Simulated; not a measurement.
**Si3N4 with phosphorus replacing Si — gradients around a point defect**

Defect: phosphorus replacing Si, cell charge +1, 42 atoms; a supercell of Si3N4 (space group P6_3/m) built from an entry of the Crystallography Open Database (COD; perhaps a calculated or model structure), with the ions relaxed around the defect (PBE).

Space group Pm (No. 6); a = 7.6044, b = 8.7189, c = 7.6044 Å, β = 120.00°.

| site | Wyckoff | site symmetry | x | y | z |
| --- | --- | --- | --- | --- | --- |
| P | 1b | m | 0.4055 | 0.5000 | 0.2308 |
| Si2 | 2c | 1 | 0.4101 | 0.1665 | 0.2329 |
| Si4 | 2c | 1 | 0.1716 | 0.3352 | 0.4070 |
| Si5 | 1a | m | 0.1762 | 0.0000 | 0.4068 |
| Si7 | 1b | m | 0.7636 | 0.5000 | 0.1694 |
| Si8 | 2c | 1 | 0.7697 | 0.1664 | 0.1735 |
| Si10 | 2c | 1 | 0.5939 | 0.3331 | 0.7680 |
| Si11 | 1a | m | 0.5938 | 0.0000 | 0.7678 |
| Si13 | 1b | m | 0.8246 | 0.5000 | 0.5959 |
| Si14 | 2c | 1 | 0.8268 | 0.1665 | 0.5952 |
| Si16 | 2c | 1 | 0.2321 | 0.3317 | 0.8263 |
| Si17 | 1a | m | 0.2321 | 0.0000 | 0.8265 |
| N19 | 1b | m | 0.3036 | 0.5000 | 0.9791 |
| N20 | 2c | 1 | 0.2991 | 0.1670 | 0.9714 |
| N22 | 2c | 1 | 0.3317 | 0.3415 | 0.2975 |
| N23 | 1a | m | 0.3343 | 0.0000 | 0.3028 |
| N25 | 1b | m | 0.0246 | 0.5000 | 0.3302 |
| N26 | 2c | 1 | 0.0329 | 0.1675 | 0.3266 |
| N28 | 2c | 1 | 0.6975 | 0.3331 | 0.0293 |
| N29 | 1a | m | 0.7007 | 0.0000 | 0.0300 |
| N31 | 1b | m | 0.6689 | 0.5000 | 0.7000 |
| N32 | 2c | 1 | 0.6684 | 0.1671 | 0.6982 |
| N34 | 2c | 1 | 0.9702 | 0.3347 | 0.6699 |
| N35 | 1a | m | 0.9706 | 0.0000 | 0.6706 |
| N37 | 1b | m | 0.6553 | 0.5000 | 0.3288 |
| N38 | 2c | 1 | 0.6695 | 0.1687 | 0.3342 |
| N40 | 2c | 1 | 0.3327 | 0.3352 | 0.6668 |
| N41 | 1a | m | 0.3334 | 0.0000 | 0.6675 |

One atom of each set is listed; the run and its k-mesh use a cell of 42 atoms with edges of 7.60, 7.60, 8.72 Å.

Method: Kohn–Sham DFT, PBE, plane waves and PAW, scalar-relativistic, 420 eV cutoff, Γ-centred 3×3×2 k-points, Fermi–Dirac smearing 0.01 eV, cell charge +1.

Conventions: |V_zz| ≥ |V_yy| ≥ |V_xx|, η = (V_xx − V_yy)/V_zz, C_Q = eQV_zz/h.

Moments used: Q(14N) = 20.44 mb. A dash for C_Q marks nuclei without such a moment.

The last gradient column comes from a run on the pure host: its own cell of 14 atoms at the same lattice, PBE, 4×4×10 k-points, ions relaxed with PBE. Small differences can come from the two k-meshes. Its pressure is 6 GPa.

Q: List the sites by distance from the defect with their parameters.

A: The run is not spin-polarised.

```tsv
site	atoms alike	distance (Å)	V_zz (10²¹ V/m²)	η	C_Q (MHz)	V_zz (η) in the pure host
P	1	0.00	1.10	0.81	–	Si 0.97 (0.42)
N37	1	1.66	-6.27	0.63	-3.10	-4.89 (0.00)
N22	2	1.66	-6.62	0.57	-3.27	-4.94 (0.07)
N19	1	1.67	-6.38	0.55	-3.15	-4.94 (0.07)
Si2	2	2.91	2.23	0.63	–	0.97 (0.42)
Si7	1	2.98	-1.51	0.52	–	0.97 (0.42)
Si13	1	3.00	1.18	0.23	–	0.97 (0.42)
Si16	2	3.05	1.86	0.71	–	0.97 (0.42)
Si4	2	3.07	2.83	0.11	–	0.97 (0.42)
N31	1	3.10	-4.87	0.07	-2.41	-4.94 (0.07)
N25	1	3.34	-4.92	0.04	-2.43	-4.94 (0.07)
N20	2	3.37	-4.98	0.05	-2.46	-4.94 (0.07)
Si11	1	5.65	0.96	0.42	–	0.97 (0.42)
N35	1	5.83	-4.92	0.10	-2.43	-4.94 (0.07)
```

The nearest sites are listed, then the nearest (where missing) and the farthest of each element: 14 of 28 sites, with |V_zz| up to 5.43 on the others.

Against the pure host, among the host's own atoms, the gradient tensor moves most on N19 at 1.67 Å, by 2.68 along its most changed direction (V_zz from -4.94 to -6.38); on N35, the farthest listed (5.83 Å), it moves by 0.07. On Si2, Si7, Si13 and Si16 the largest value lies along another axis than in the host, so the two V_zz can't be compared directly.

The impurity has 4 N at 1.66–1.67 Å.

The defect repeats with the cell of 42 atoms, so it feels its images. Si11 and N35 lie about as near to a second image as to the first, so V_zz and η there (zeros too) aren't those beside a lone defect. The relaxation keeps the site symmetry m of the start, so the impurity can move only within its mirror plane; a start off the site could end lower. A uniform background compensates the cell's charge. The cell keeps the host's lattice, and with the defect in it the PBE pressure is 5 GPa (in a charged cell this depends on the convention for the mean potential).

Run times: of two timed runs behind this (inputs of 14 to 42 atoms), the shorter needed 13 s of wall time and the longer 4.9 min, on 1 to 4 threads of Arm Neoverse N1 or Intel Xeon Platinum 8259CL (Skylake/Cascade Lake). Launch command of the longer: `dft run input.yaml --threads 1 --pin off --max-ram 3072MiB --backend cpu --events-out ev --progress --plain --runs-dir out`. The machines were shared, so the times are rough. The program was a development build.
